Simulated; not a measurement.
Input and command of a calculation (plane waves; scalar-relativistic PAW potentials unless the input names others):

```yaml
crystal:
  lattice:
    - [3.2501579654, 0.0, 0.0]
    - [-1.6250789827, 2.8147193644, 0.0]
    - [0.0, 0.0, 14.9476293178]
  atoms:
    - { symbol: Mo, position: [0.3333333333, 0.6666666667, 0.0509222123] }
    - { symbol: Mo, position: [0.6666666667, 0.3333333333, 0.550945789] }
    - { symbol: Se, position: [0.3333333333, 0.6666666667, 0.6642725552] }
    - { symbol: Se, position: [0.3333333333, 0.6666666667, 0.4376190182] }
    - { symbol: S, position: [0.6666666667, 0.3333333333, -0.0522235416] }
    - { symbol: S, position: [0.6666666667, 0.3333333333, 0.1540679669] }
basis:
  ecutwfc: "30 meV"
kpoints:
  mp_grid: { grid: [12, 12, 4] }
hamiltonian:
  xc: pbe
scf:
  occupations: { method: gaussian, width: 0.02 }
  max_iter: 100
output:
  forces: true
  eigenvalues: true
  stress: true
```

```bash
dft run input.yaml --threads 2 --pin off --max-ram 5120MiB --backend cpu --events-out ev --progress --plain --runs-dir out
```

**Question.** What will the program do with this input?

**Answer.** The program refuses it, because of a cutoff in the wrong unit (basis.ecutwfc: 420 → "30 meV"). With the sound run's settings it is accepted.

Abridged log:
```
Error: inconsistent input (basis.ecutwfc, kpoints): the smallest per-k basis holds n_pw = 0 plane waves (k-point 1, counted from 0 among those solved) but the deck needs at least 37 band(s) per channel, and no run solves more bands than the smallest per-k basis has plane waves; raise basis.ecutwfc until the smallest per-k basis, which caps the automatic band count, holds at least 37 plane waves
```